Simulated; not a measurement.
## YP: do energies and stresses tell the same story?

These are results of DFT PBE, scalar-relativistic, plane waves, PAW, not measurements.

Plane waves to 420 eV, a k mesh through Γ of 14×14×14 on the computed 2-atom cell and Gaussian smearing (0.10 eV); no spin polarisation.

Relaxed cell: Fm-3m, a = 5.670 Å, b = 5.670 Å, c = 5.670 Å, α = 90.00°, β = 90.00°, γ = 90.00°, 2 atoms in the primitive cell. Whether it is the stable form of this composition wasn't checked.

Energies at zero smearing and pressures from the stress tensor, at volumes with shape and atoms relaxed:
```
V (Å³/atom) E − E(first) (meV/atom) P (GPa)
     20.052                     0.00    13.97
     20.736                   -50.23     9.67
     21.420                   -83.43     5.97
     22.103                  -101.92     2.76
     22.787                  -107.68     0.00
     23.470                  -102.44    -2.39
     24.154                   -87.73    -4.45
     25.065                   -55.62    -6.77
```

Question: Check P = −dE/dV between neighbouring volumes, and get the bulk modulus from the pressures alone.

Answer: With 1 eV/Å³ = 160.2 GPa:
```tsv
middle V (Å³/atom)	−ΔE/ΔV (GPa)	mean P (GPa)
20.394	11.772	11.819
21.078	7.783	7.819
21.761	4.333	4.365
22.445	1.349	1.381
23.129	-1.227	-1.196
23.812	-3.447	-3.421
24.610	-5.645	-5.610
```

The two differ by 0.05 GPa at most. The mean of two end pressures misses the average over a step by about ΔV² P″/12, up to 0.05 GPa here; with that taken off 0.01 GPa remains. Around V = 22.787 Å³/atom, the two neighbours give B = −V ΔP/ΔV = 22.787 × 5.15 / 1.367 = 85.9 GPa, against B0 = 85.5 GPa from the Birch–Murnaghan fit of the energies.

Wall-clock times with 2 atoms in the input, where recorded: PBE single point (8 runs), 3 to 18 s each; PBE cell relaxation, 15 s. They ran on one thread of Arm Neoverse V1. Launch command: `dft run input.yaml --threads 1 --pin off --max-ram 2560MiB --backend cpu --events-out ev --progress --plain --runs-dir out`. Each time covers all that its run computed. The hosts were shared, and the program was a development build.
